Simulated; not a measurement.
# KCrO2 (R-3m): exchange couplings and spin waves

Aim: map the magnet KCrO2 (R-3m) on a Heisenberg model by the force theorem, and read spin waves, ordering temperature and anisotropy.

Method: DFT PBEsol+U (U_eff = 1.7 eV on Cr 3d), scalar-relativistic, plane waves, PAW.

## 1. The starting structure

Symmetry: R-3m, No. 166, trigonal system. Conventional cell: a = 3.065 Å, b = 3.065 Å, c = 17.656 Å, α = 90.00°, β = 90.00°, γ = 120.00°. K (site symmetry -3m) is surrounded by 6 O at 2.63 Å. Around Cr (site symmetry -3m) lie 6 O at 2.03 Å. O (site symmetry 3m) has 3 Cr at 2.03 Å and 3 K at 2.63 Å as nearest neighbours.

Structure file:

```
CELL_PARAMETERS angstrom
1.53229 0.88467 5.88522
-1.53229 0.88467 5.88522
0.00000 -1.76933 5.88522
ATOMIC_POSITIONS crystal
K 0.00000 0.00000 0.00000
Cr 0.50000 0.50000 0.50000
O 0.22326 0.22326 0.22326
O 0.77674 0.77674 0.77674
```

Origin of the cell: volume kept, shape and atoms relaxed. At PBEsol+U (U_eff = 1.7 eV on Cr 3d), an earlier run found -0.94 GPa for this cell of 11.967 Å³/atom (10×10×10 mesh), mesh gap 2.12 eV, moments in the atoms' spheres Cr 2.48 μB.

## 2. Exchange couplings, spin waves and anisotropy by the force theorem

File input.yaml:

```yaml
crystal:
  lattice:
    - [1.5322852934, 0.8846653266, 5.8852198437]
    - [-1.5322852934, 0.8846653266, 5.8852198437]
    - [0.0, -1.7693306533, 5.8852198437]
  atoms:
    - { symbol: K, position: [0.0, 0.0, 0.0] }
    - { symbol: Cr, position: [0.5, 0.5, 0.5], spin: 2.73 }
    - { symbol: O, position: [0.2232636193, 0.2232636193, 0.2232636193] }
    - { symbol: O, position: [0.7767363807, 0.7767363807, 0.7767363807] }
basis:
  ecutwfc: 420
  ecutrho_ratio: 4
kpoints:
  mp_grid: { grid: [8, 8, 8] }
  band_path:
    path:
      - [[0.0, 0.0, 0.0], [0.5, 0.5, 0.5], [0.8182693, 0.1817307, 0.5]]
      - [[0.5, -0.1817307, 0.1817307], [0.5, 0.0, 0.0], [0.0, 0.0, 0.0], [0.34086535, -0.34086535, 0.0]]
      - [[0.65913465, 0.0, 0.34086535], [0.5, 0.0, 0.5], [0.0, 0.0, 0.0]]
    npoints: 6
hamiltonian:
  xc: pbesol
  hubbard: { sites: [{ species: Cr, l: d, u_eff: 1.7 }] }
scf:
  occupations: { method: gaussian, width: 0.05 }
  lower_state_search: "off"
output:
  forces: true
  stress: true
  eigenvalues: true
  populations: true
  hubbard: { sites: [{ species: Cr, l: d }] }
  eigenstates:
    nscf_kmesh: { grid: [8, 8, 8] }
    top_band: c40
    exchange_couplings: { magnetic: [{ site: 1 }] }
    magnetocrystalline_anisotropy: {}
magnetization:
  spin_polarized: true
checkpoint:
  read: start.run
  write: ck
  compress: false
  write_wavefunctions: false
  write_every: 100000
```

It reads its starting density from start.run, saved by an earlier run on this cell.

Command:

```
dft run input.yaml --threads 4 --pin off --max-ram 9216MiB --backend cpu --events-out ev --progress --plain --runs-dir out
```

Standard output:

```text
Warning: RAYON_NUM_THREADS=4 ignored (pool sized by the plan → 4); use --threads N
basis.fft_grid_basis auto: the FFT boxes are laid along the combinations [[1, 0, -1], [0, 1, -1], [0, 0, 1]] of the cell's own vectors, 3.065, 3.065 and 6.145 Å long. The dense box has 24×24×45 points. Along the cell's own vectors, as sized, it would have 45×45×45, 3.52 times as many. Of the 12 symmetry operations that the crystal satisfies within crystal.symmetry.tolerance (time reversal apart; of a slab, those that keep its plane) the dense box along the cell's own vectors carries 12, and the one as laid loses 8 of those. basis.fft_grid_basis: typed keeps the cell's own vectors: state it where this run's energies or levels are differenced outside the engine with another run's, or held beside a run that keeps those vectors.
K: projections on atomic orbitals take those of the free atom [Ne] 3s2 3p6 4s1, of charge +0.00 (hamiltonian.pseudopotentials.projection_atoms); the dataset's partial waves leave at most 2.3e-7 of an orbital's norm unspanned inside its sphere
Cr: projections on atomic orbitals take those of the free atom [Ne] 3s2 3p6 3d5 4s1, of charge +0.00 (hamiltonian.pseudopotentials.projection_atoms); the dataset's partial waves leave at most 7.0e-7 of an orbital's norm unspanned inside its sphere
O: projections on atomic orbitals take those of the free atom [He] 2s2 2p4, of charge +0.00 (hamiltonian.pseudopotentials.projection_atoms); the dataset's partial waves leave at most 1.9e-8 of an orbital's norm unspanned inside its sphere
Engine: dft, x86_64-unknown-linux-gnu
Pseudopotentials: kind: paw
Pseudopotential: K, paw, valence charge 9, recommended cutoff 420 eV (normal), K.paw
Pseudopotential: Cr, paw, valence charge 14, recommended cutoff 420 eV (normal), Cr.paw
Pseudopotential: O, paw, valence charge 6, recommended cutoff 420 eV (normal), O.paw
Functional definition: PBEsol
  exchange = pbesol_x
  correlation = pbesol_c
Crystal: 4 atoms, lattice volume = 47.867 Å³
Basis set: ecut = 420 eV, 955 PW (Γ), FFT grids on a1−a3, a2−a3, a3, exchange–correlation on 48×48×90 points (8 copies of the dense FFT grid, shifted against one another)
Bands: 23, of which v1, the nominal top of the filled ones, is band 18 counted from 1 (17 counted from 0)
Symmetry: 12 space group operations
Space group: R-3m (ITA 166), of the structure as read, at distance tolerance 3.6e-5 Å
Magnetic group: BNS 166.97 (UNI 1327), of the structure as read, at distance tolerance 3.6e-5 Å
k-points: 65 of 512
Non-local potential: K, projectors of the file, l = 0: 3, l = 1: 2, l = 2: 2
Non-local potential: Cr, projectors of the file, l = 0: 3, l = 1: 2, l = 2: 3, l = 3: 1
Non-local potential: O, projectors of the file, l = 0: 2, l = 1: 2, l = 2: 1
PAW form: soft (Blöchl's): semilocal exchange-correlation on the pseudo side does not see the compensation charge
PAW frozen core: K, regenerated for the run's functional, and the local potential with it (the file was generated under x = pbe(κ = 0.804, μ = 0.2195149727645171), c = pbe(β = 0.06672455060314922))
PAW frozen core: Cr, regenerated for the run's functional, and the local potential with it (the file was generated under x = pbe(κ = 0.804, μ = 0.2195149727645171), c = pbe(β = 0.06672455060314922))
PAW frozen core: O, regenerated for the run's functional, and the local potential with it (the file was generated under x = pbe(κ = 0.804, μ = 0.2195149727645171), c = pbe(β = 0.06672455060314922))
PAW one-centre angular grid: K, 110 points (default); XC on 64 Gauss nodes
PAW one-centre angular grid: Cr, 590 points (default); XC on 64 Gauss nodes
PAW one-centre angular grid: O, 110 points (default); XC on 64 Gauss nodes
Initial density: read from a saved state, or passed on in memory by an earlier SCF of this step, an earlier step, the calling program or the single point that the run made first
Starting moments: Σ|m| = 2.73 μB on 1 of 4 sites; this step starts from the density that it was given
Initial wavefunctions: pseudopotential atomic-orbital guess
Functional: x = pbesol(κ = 0.804, μ = 0.12345679012345678), c = pbesol(β = 0.046)
iter 1 solved again at ethr=3.25e-7 eV; its pass at ethr=3.10e-3 eV (dr2=1.14e-4 eV) is discarded
SCF iter   1: F=—  HF=-5988.042774 eV  |F-HF|=—  |Δ(HF+E_count)|=         —  Δρ=3.82e-6 (↑3.76e-6 ↓3.82e-6)  dr2=4.03e-9  dr2_m=2.02e-10  M=3.000 μB ∫|m|=3.156 μB  β_m=0.30  ethr=3.25e-7  ⟨swp⟩=3.0  Hψ=20583  notcnv=0
eigensolver tolerance schedule: the retry pair's looser diagonalisation over-reported the residual by 28201.10 of it (diagonalisation noise at an unbounded share of the residual, at the tolerance the schedule requests for it); recorded, not acted on — ethr = c·dr2/N_el stays at c = 1.0e-1
preconditioner: auto → none  [insulator: Δε(μ)=2.101 eV  Ē_g=12.342 eV  σ=0.050 eV  W_gap=1.00  n_scr=16 (ndim 8)  ℏωp=26.8 eV  f_vac=0.011  D(μ)=0.00/eV (n_scr^D=0)  ε∞_Penn≈5.7]
SCF iter   2: F=—  HF=-5988.042777 eV  |F-HF|=—  |Δ(HF+E_count)|=   2.20e-6  Δρ=2.61e-6 (↑2.61e-6 ↓2.53e-6)  dr2=1.85e-9  dr2_m=1.08e-10  M=3.000 μB ∫|m|=3.156 μB  β_m=0.47  ethr=1.15e-11  ⟨swp⟩=6.0  Hψ=11556  notcnv=0
SCF iter   3: F=-5988.042777 eV  HF=-5988.042777 eV  |F-HF|=8.76e-10  |Δ(HF+E_count)|=   5.24e-9  Δρ=1.06e-6 (↑1.02e-6 ↓1.06e-6)  dr2=2.91e-10  dr2_m=2.80e-11  M=3.000 μB ∫|m|=3.156 μB  ethr=5.28e-12  ⟨swp⟩=1.0  Hψ=8222  notcnv=0
SCF 1 converged in 3 iterations: F = -5988.042777 eV  dr2 = 2.91e-10
NSCF: frozen V_eff on 45 k-points
NSCF: frozen V_eff on 65 k-points
Magnetocrystalline anisotropy: 0 of 65 k-points coupled
Magnetocrystalline anisotropy: 64 of 65 k-points coupled
Magnetocrystalline anisotropy: 65 of 65 k-points coupled
Exchange couplings: 0 of 2 parts done
Exchange couplings: 1 of 2 parts done
Exchange couplings: 0 of 4 parts done
Exchange couplings: 1 of 4 parts done
Exchange couplings: 2 of 4 parts done
Exchange couplings: 3 of 4 parts done
SCF converged after 3 iterations
Magnetization: 3.0000 μB (19.0000 up, 16.0000 down)
Absolute magnetization: 3.1570 μB (∫|ρ↑−ρ↓|, with the PAW one-centre terms)
Spin contamination: 0.0312 ħ² per cell (⟨S²⟩ above its minimum at these occupations)
Per-site moments (μB) at R_I (Å): [(0.0018047990794645894, 1.0841103806709198), (2.4800998315859064, 0.8382020874339896), (-0.017326306144856966, 0.8382020874339896), (-0.017326306144856637, 0.83820208743399)]
Free energy (F): -5988.042777 eV
Harris-Foulkes:  -5988.042777 eV  (|F-HF|=8.76e-10)
Internal energy: -5988.042777 eV  (E = F + TS)
E sigma→0 (E₀):  -5988.042777 eV
Fermi energy:    11.627901 eV
--- Per-component energies (eV) ---
  E_band       = -284.505854
  E_kinetic    = 945.427593
  E_local      = -3020.659537  (includes V_loc(G=0)·N_el)
  E_nonlocal   = 192.221861
  E_hartree    = 1233.947076
  E_xc         = -418.176602
  E_vxc        = -528.822096  (∫ρ·V_xc dr)
  E_hubbard    = 0.938644  (on-site DFT+U / exact-exchange correction)
  E_vhub       = -1.870888  (the Hubbard potential's part of the band-sum identity)
  E_paw        = -2234.007638  (= ΣΔE_a)
  E_vpaw       = -338.702612  (= ΣTr[D̂ρ^β])
  E_aug_tail   = 0.005100  (compensation charges beyond the density's cutoff)
  E_ewald      = -2688.077735
  E_core_change = 0.338460  (= ΣΔE_core)
  E_smearing   = -0.000000  (= −TS)
  E_closure    = -0.000000  (closes the sum)
  Σ components = -5988.042777   (vs F -5988.042777, Δ=0.00e0)
--- Forces (eV/Å), atoms counted from 1 ---
  atom   1  K     -0.00000000     0.00000000     0.00000000
  atom   2  Cr    -0.00000000     0.00000000     0.00000000
  atom   3  O      0.00000000     0.00000000    -0.00548122
  atom   4  O     -0.00000000    -0.00000000     0.00548122
  max |Σ_I F_I| component: 1.73e-18 eV/Å
--- Stress (GPa, compression-positive) ---
       -0.890755       0.000000      -0.000000
        0.000000      -0.890755       0.000000
       -0.000000       0.000000      -1.031476
  P = ⅓ Tr σ = -0.9377 GPa (-9.377 kbar)
--- Band table (eV; the first three rows and the last of 130) ---
  k-point 0 ↑: bands = ["-61.7312", "-33.1813", "-33.1237", "-33.1237", "-19.7116", "-8.0560", "-6.9957", "-2.6217", "-2.2645", "-2.2645", "4.7215", "5.8298", "5.8298", "8.7641", "8.8367", "8.8367", "9.0988", "9.0988", "10.4091", "13.7501", "13.7501", "13.8067", "16.1895"]
  k-point 1 ↑: bands = ["-61.7284", "-33.1780", "-33.1436", "-33.1281", "-19.6528", "-7.9289", "-6.9606", "-2.6620", "-2.5729", "-2.3318", "4.9752", "5.7199", "5.9656", "7.7731", "8.2048", "8.7450", "9.4856", "9.6340", "10.4965", "13.4031", "13.7052", "14.4725", "16.6796"]
  k-point 2 ↑: bands = ["-61.7226", "-33.1911", "-33.1695", "-33.1387", "-19.5066", "-7.6014", "-6.9056", "-3.2620", "-2.7078", "-2.4895", "5.2695", "5.6675", "6.2889", "6.5237", "7.6183", "8.6091", "9.6450", "9.9271", "10.4445", "12.9202", "13.6665", "15.2879", "16.7608"]
  k-point 64 ↓: bands = ["-58.7203", "-30.2124", "-30.2124", "-30.1365", "-19.7046", "-8.2069", "-6.6111", "-2.8269", "-2.2623", "-2.2623", "6.2091", "6.5744", "6.5744", "7.9542", "8.7386", "8.7386", "13.5726", "13.5726", "14.1930", "14.3834", "15.4753", "15.4753", "17.3033"]
Occupation matrices written to <dir>
--- Löwdin populations: 4 sites ---
  site symbol       q [e]    m [muB]
     0      K      8.1701     0.0127
     1     Cr     12.8171     2.9634
     2      O      6.8927    -0.0091
     3      O      6.8927    -0.0091
  spilling = 0.006495 (of n_electrons = 35.000000)
--- Occupation matrices: 1 shell (run DFT+U table (all-electron-ortho-atomic); ε = 3.54e-4) ---
  Cr1 d_3D: site group D3d (-3m)
  Cr1 d_3D up     Tr n = 3.6649  λ = 0.353 0.353 0.986 0.987 0.987  [2× xz 0.29 Eg(1.00) | z2 1.00 A1g(1.00) | 2× x2-y2 0.29 Eg(1.00)]
  Cr1 d_3D dn     Tr n = 0.7447  λ = 0.088 0.092 0.092 0.237 0.237  [z2 1.00 A1g(1.00) | 2× x2-y2 0.28 Eg(1.00) | 2× xz 0.28 Eg(1.00)]
  Tr n, λ and their labels are of the run-group-symmetrised matrices; stabiliser: 12 of 24 elements of G0×{1,Θ} (closed), max defect 2.0e-15 at τ = 7.5e-5
```

It took 94 s on 4 threads of Intel Xeon at 2.70GHz, shared host; peak memory 1.2 GiB.

This gives: volume 11.967 Å³/atom, pressure -0.94 GPa, mesh gap 2.10 eV, moments in the atoms' spheres Cr 2.48 μB.

The couplings, shell by shell. The energy is minus the sum of J e_i·e_j over ordered pairs of unit vectors, so each pair counts twice and positive J favours parallel moments:

| atom | partner | distance (Å) | neighbours | J (meV) |
| --- | --- | --- | --- | --- |
| Cr2 | Cr2 | 3.06 | 6 | 0.575 |
| Cr2 | Cr2 | 5.31 | 6 | -0.004 |
| Cr2 | Cr2 | 6.13 | 6 | -0.357 |
| Cr2 | Cr2 | 6.14 | 6 | -0.007 |
| Cr2 | Cr2 | 6.87 | 6 | -0.006 |
| Cr2 | Cr2 | 7.52 | 12 | -0.006 |
| Cr2 | Cr2 | 8.11 | 12 | 0.006 |
| Cr2 | Cr2 | 8.68 | 12 | 0.001 |
| Cr2 | Cr2 | 9.19 | 6 | -0.008 |
| Cr2 | Cr2 | 9.21 | 6 | -0.001 |
| Cr2 | Cr2 | 9.70 | 12 | 0.000 |
| Cr2 | Cr2 | 10.62 | 6 | 0.000 |
| Cr2 | Cr2 | 10.62 | 6 | 0.000 |
| Cr2 | Cr2 | 11.05 | 12 | 0.000 |

Spin-wave energies at the named points (meV):

| point | modes |
| --- | --- |
| Γ | 0.00 |
| T | -0.37 |
| H2 | 2.61 |
| H0 | 2.61 |
| L | 5.94 |
| Γ | 0.00 |
| S0 | 2.61 |
| S2 | 2.61 |
| F | 5.98 |
| Γ | 0.00 |

Anisotropy by the force theorem, counted from the first direction:

| direction | energy (meV/cell) | spread over meshes (meV/cell) |
| --- | --- | --- |
| (0.00, 0.00, 1.00) | 0.0000 | 0.000 |
| (1.00, 0.00, 0.00) | 0.1630 | 0.006 |
| (0.87, 0.50, 0.00) | 0.1630 | 0.006 |
| (0.71, 0.00, 0.71) | 0.0815 | 0.003 |
| (0.61, 0.35, 0.71) | 0.0815 | 0.003 |

## 3. Outcome

```
                       quantity                               value
                strongest shell  Cr–Cr at 3.06 Å, J = 0.575 meV × 6
  highest spin wave on the path                             6.0 meV
mean-field ordering temperature    18 K at q = (0.38, -0.50, -0.38)
                 easy direction                  (0.00, 0.00, 1.00)
              anisotropy energy                      0.163 meV/cell
```

**Reading.** The shell that weighs most is Cr–Cr at 3.06 Å and favours parallel moments. A spin-wave branch goes negative, so this collinear order is unstable against turning the moments. Mean-field theory leaves out fluctuations and tends to put the ordering too high. The program gives no random-phase temperature (state not lowest). The couplings belong to the order typed, which need not be the compound's real one. The easy direction is (0.00, 0.00, 1.00), 0.163 meV per cell under the hardest one tried. With a Hubbard U or exact exchange the result depends on the state in which the open shell ends, and a lower one can't be excluded.
